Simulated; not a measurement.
Crystal: BaAs2Rh2.

```
Ba Rh As
1.0
    -2.03061    2.03061    6.53015
     2.03061   -2.03061    6.53015
     2.03061    2.03061   -6.53015
Ba Rh As
1 2 2
Direct
  0.00000 0.00000 0.00000
  0.25000 0.75000 0.50000
  0.75000 0.25000 0.50000
  0.64524 0.64524 0.00000
  0.35476 0.35476 0.00000
```

The cell is a database's computed one.

| Quantity | Value |
| --- | --- |
| Program | unnamed code |
| Task | relaxation of cell and atoms |
| Functional | BLYP |
| Dispersion | D3(BJ) |
| Potentials or basis | built-in PAW |
| Cutoff | 420 eV (not typed: the program's choice for these potentials) |
| k mesh | 9 × 9 × 9 |
| Occupations | fermi-dirac, width 0.05 eV |
| Spin | no spin polarisation |

At the start: volume 21.54 Å³/atom.

How do energy, volume and symmetry change on relaxing?

It ends after 6 steps and the volume is 20.95 Å³/atom (-2.8 %); space group I4/mmm (No. 139, to 0.05 Å).

Step by step:
```tsv
step	energy change (eV)	largest force (eV/Å)	volume (Å³)
1	0.0000	0.6597	107.71
2	-0.0333	0.3452	102.50
3	-0.0535	0.0047	104.85
4	-0.0536	0.0027	104.75
5	-0.0537	0.0001	104.73
6	-0.0530	0.0002	104.73
```

Final structure:
```
CELL_PARAMETERS angstrom
-2.02752 2.02752 6.36908
2.02752 -2.02752 6.36908
2.02752 2.02752 -6.36908
ATOMIC_POSITIONS crystal
Ba 0.00000 0.00000 0.00000
Rh 0.25000 0.75000 0.50000
Rh 0.75000 0.25000 0.50000
As 0.63996 0.63996 0.00000
As 0.36004 0.36004 0.00000
```

Caveat: the plane-wave basis is chosen anew once the cell has moved, so the energies of steps on either side of that aren't comparable; the PAW data sets come from PBE, with cores solved anew for the run's functional, which leaves a small shift of forces and pressure.

The BLYP+D3(BJ) cell relaxation behind this (5 atoms in its input) took 30 s of wall time on 2 threads of Intel Xeon Platinum 8488C (Sapphire Rapids), with a peak memory of 0.67 GiB. The command was `dft run input.yaml --threads 2 --pin off --max-ram 5632MiB --backend cpu --events-out ev --progress --plain --runs-dir out`. The host was shared with other jobs. The program was a development build.
